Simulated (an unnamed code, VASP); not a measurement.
Two plane-wave programs on BP

Contents of INCAR:

```
SYSTEM = BP
ALGO     = Normal         ! electronic algorithm
EDIFF    = 1E-6           ! SCF threshold, eV
EDIFFG   = -0.005         ! ionic threshold
ENCUT    = 600            ! plane-wave cutoff, eV
GGA      = RE             ! functional
IBRION   = 2              ! ionic algorithm
ISIF     = 3              ! what is computed and relaxed
ISMEAR   = -1             ! smearing method
LASPH    = .True.         ! aspherical terms in the spheres
LCHARG   = .False.        ! write CHGCAR
LREAL    = .False.        ! projectors in reciprocal space
LWAVE    = .False.        ! write WAVECAR
NELM     = 80             ! most SCF steps
NSW      = 40             ! ionic steps
PREC     = Accurate       ! precision mode
SIGMA    = 0.05           ! smearing width, eV
```

The input KPOINTS:

```
k-points
0
Gamma
  7 7 4
  0 0 0
```

The input POSCAR:

```
BP
1.0
    3.1883156361      0.0000000000      0.0000000000
   -1.5941578181      2.7611623362      0.0000000000
    0.0000000000      0.0000000000      5.2900735300
P B
2 2
Direct
    0.3333333333      0.6666666667      0.3745926600
    0.6666666667      0.3333333333      0.8745926600
    0.3333333333      0.6666666667      0.0004073400
    0.6666666667      0.3333333333      0.5004073400
```

Contents of input.yaml:

```yaml
crystal:
  lattice:
    - [3.1883156361, 0.0, 0.0]
    - [-1.5941578181, 2.7611623362, 0.0]
    - [0.0, 0.0, 5.29007353]
  atoms:
    - { symbol: P, position: [0.3333333333, 0.6666666667, 0.37459266] }
    - { symbol: P, position: [0.6666666667, 0.3333333333, 0.87459266] }
    - { symbol: B, position: [0.3333333333, 0.6666666667, 0.00040734] }
    - { symbol: B, position: [0.6666666667, 0.3333333333, 0.50040734] }
hamiltonian:
  xc: revpbe
  pseudopotentials: { kind: paw }
kpoints:
  mp_grid: { grid: [7, 7, 4] }
scf:
  occupations: { method: fermi_dirac, width: 0.05 }
output:
  forces: true
  stress: true
  eigenvalues: true
relax:
  f_tol: 0.01
  max_steps: 40
  cell: { stress_tol: 0.05 }
```

Measurements of this composition are mostly on another form, of space group No. 216.

Alike in both runs: task relaxation of cell and atoms; functional revPBE; k mesh 7 × 7 × 4; occupations fermi-dirac, width 0.05 eV; no spin polarisation.

|  | VASP | unnamed code |
| --- | --- | --- |
| version | VASP 6.6.1 | unnamed code |
| potentials or method | VASP PAW PBE potentials, release 64 (P, B) | unnamed-code PAW |
| plane-wave cutoff (eV) | 600 | 420 |
| valence electrons in the cell | 16 | 16 |

VASP gave:

```
gap on the k mesh at the Fermi level, each at its own relaxed structure (eV) : 1.29
relaxed volume (Å³/atom)                                                     : 11.89
relaxed cell length with the largest relative difference (Å)                 : 5.322
energy change over the relaxation (meV/atom)                                 : -3
```

Estimate the unnamed code's values.

gap on the k mesh at the Fermi level, each at its own relaxed structure (eV): 1.31; relaxed volume (Å³/atom): 11.92; relaxed cell length with the largest relative difference (Å): 5.326; energy change over the relaxation (meV/atom): -3.

Caveats: the PAW data sets were made with another functional, which shifts forces and pressure a little (VASP); an odd mesh through Γ misses points on the zone boundary, where band edges often lie (VASP); odd divisions of the mesh miss points on the zone boundary, where band edges often lie, so the gap on the mesh can be too wide (unnamed code); the plane-wave basis is chosen anew once the cell has moved, so the energies of steps on either side of that aren't comparable (unnamed code); the PAW data sets come from PBE, with cores solved anew for the run's functional, which leaves a small shift of forces and pressure (unnamed code). As with any semilocal functional, this revPBE gap is likely too small.

How long it took:

- unnamed code: 6.2 s of wall time on 2 threads of an Arm Neoverse V1, started by `dft run input.yaml --threads 2 --pin off --max-ram 5632MiB --backend cpu --events-out ev --progress --plain --runs-dir out`.

Each time is that of a single run on a shared host, so it is rough. The unnamed code's time covers its whole relaxation, of 6 steps. The unnamed code was a development build.
